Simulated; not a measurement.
A run of the program:

input.yaml

```yaml
crystal:
  lattice:
    - [0.0, 3.134, 3.134]
    - [3.134, 0.0, 3.134]
    - [3.134, 3.134, 0.0]
  atoms:
    - { symbol: Sm, position: [0.5, 0.5, 0.5], spin: 5.0 }
    - { symbol: Sb, position: [0.0, 0.0, 0.0] }
kpoints:
  mp_grid: { grid: [7, 7, 7] }
scf:
  occupations: { method: fermi_dirac, width: 0.05 }
hamiltonian:
  xc: pbesol
  pseudopotentials: { kind: all_electron, lapw: { basis_error: 0.001 } }
  hubbard:
    sites: [{ species: Sm, l: f, u_eff: 2 }]
    double_counting: fll
    projectors: ortho-atomic
magnetization:
  spin_polarized: true
output:
  forces: true
  stress: true
  eigenvalues: true
  dos: { projected: false, de: 0.1, e_range: [-14, 8] }
  hubbard: {}
```

Potentials or basis: all-electron LAPW, scalar-relativistic.

The run is started by

```console
$ dft run input.yaml --threads 2 --pin off --max-ram 6144MiB --backend cpu --events-out ev --progress --plain --runs-dir out
```

Hardware: 2 threads of Intel(R) Xeon(R) Platinum 8488C (Sapphire Rapids) (shared host).

Q: How long does it take, and how much memory?

A: Run time: 2.4 min on 2 threads of Intel(R) Xeon(R) Platinum 8488C (Sapphire Rapids) (shared host), peak memory 0.91 GiB. Counts: scf iterations 36, plane waves 411, k points 100, bands 38.
